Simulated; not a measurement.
**Nb5Si3: competing structures**

Method: DFT PBE, scalar-relativistic, plane waves, PAW. All cells share a 420 eV cutoff and Γ-centred k meshes spaced at most 0.3 Å⁻¹ (0.19 for metals, 2π included).

All energies are static (0 K, no zero-point motion). Larger cells and other orderings weren't all tried, so the list isn't exhaustive. The k mesh leaves about 4 meV/atom of noise in metals. No run is spin-polarised.

| # | started from | space group | atoms | V (Å³/atom) | ΔE (meV/atom) | gap on mesh (eV) |
| --- | --- | --- | --- | --- | --- | --- |
| 1 | database cell | I4/mcm (No. 140) | 16 | 16.2 | 0 | 0.00 |
| 2 | database cell | P6_3/mcm (No. 193) | 16 | 16.4 | 92 | 0.00 |

The lowest structure: Space group I4/mcm (No. 140), tetragonal, a = 6.602 Å, c = 11.921 Å. Nb on Wyckoff site l (8 atoms of the primitive cell) is coordinated by 5 Si at 2.61–2.74 Å and 1 Nb at 2.87 Å (next Nb at 3.04 Å); Nb on Wyckoff site c (2 atoms of the primitive cell) is coordinated by 4 Si at 2.59 Å, 2 Si at 2.98 Å and 8 Nb at 3.04 Å; Si on Wyckoff site a (2 atoms of the primitive cell) is coordinated by 8 Nb at 2.74 Å and 2 Nb at 2.98 Å; around Si on Wyckoff site h (4 atoms of the primitive cell) lie 1 Si at 2.41 Å and 8 Nb at 2.59–2.65 Å. Its energy against the elements is -0.69 eV/atom. The zero of energy is the lowest elemental structures computed at the same level; no fitted shifts are applied.

```
Nb Si
1.0
    -3.30110    3.30110    5.96051
     3.30110   -3.30110    5.96051
     3.30110    3.30110   -5.96051
Nb Si
10 6
Direct
  0.81526 0.31526 0.83242
  0.31526 0.48284 0.50000
  0.48284 0.98284 0.16758
  0.98284 0.81526 0.50000
  0.68474 0.51716 0.50000
  0.18474 0.68474 0.16758
  0.01716 0.18474 0.50000
  0.51716 0.01716 0.83242
  0.00000 0.00000 0.00000
  0.50000 0.50000 0.00000
  0.25000 0.25000 0.00000
  0.75000 0.75000 0.00000
  0.87081 0.37081 0.24162
  0.37081 0.12919 0.50000
  0.12919 0.62919 0.75838
  0.62919 0.87081 0.50000
```

The second: Space group P6_3/mcm (No. 193), hexagonal, a = 7.571 Å, c = 5.275 Å. Around Nb on Wyckoff site g (6 atoms of the primitive cell) lie 5 Si at 2.61–2.85 Å and 10 Nb at 3.18–3.28 Å; around Nb on Wyckoff site d (4 atoms of the primitive cell) lie 2 Nb at 2.64 Å, 6 Si at 2.68 Å and 6 Nb at 3.18 Å; Si has 9 Nb at 2.61–2.85 Å and 2 Si at 3.10 Å.

Time and hardware: 6 of the runs behind this took 1.4 s to 8.3 min of wall time each (median 7 s), on 1 to 4 threads of Arm Neoverse N1 or Arm Neoverse V1 (where recorded). Launch command of the longest: `dft run input.yaml --threads 1 --pin off --max-ram 2560MiB --backend cpu --events-out ev --progress --plain --runs-dir out`. Some hosts were shared with other jobs. The program was a development build.
